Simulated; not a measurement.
KCl (Sylvite):

```
CELL_PARAMETERS angstrom
0.00000 3.14647 3.14647
3.14647 0.00000 3.14647
3.14647 3.14647 0.00000
ATOMIC_POSITIONS crystal
K 0.00000 0.00000 0.00000
Cl 0.50000 0.50000 0.50000
```

Base run:

| Quantity | Value |
| --- | --- |
| Program | unnamed code |
| Functional | r2SCAN |
| Potentials or basis | all-electron LAPW, scalar-relativistic |
| Cutoff | 139 eV |
| Density cutoff | 558 eV |
| Basis error allowed | 0.001 eV/atom |
| k mesh | 7 × 7 × 7 |
| Occupations | fermi-dirac, width 0.05 eV |
| Spin | no spin polarisation |

Its results: band gap on the k mesh 5.83 eV, direct; pressure 0.0 GPa.

Problem. The run is repeated on the same cell with these changes: functional from r2SCAN to PBE. What comes out?

Solution. Band gap on the k mesh 5.19 eV, direct; pressure 0.8 GPa.

r2SCAN gives the wider gap, since meta-GGAs in the generalised Kohn-Sham scheme recover part of the derivative discontinuity.

Not every run made on this cell is shown here.

Wall times with 2 atoms in the input: PBE band structure, 11 s; r2SCAN band structure, 13 s. They ran on one thread of AMD EPYC 7R43 (Zen 3). This isn't a like-for-like benchmark. The hosts were shared, so the times are rough. The program was a development build.
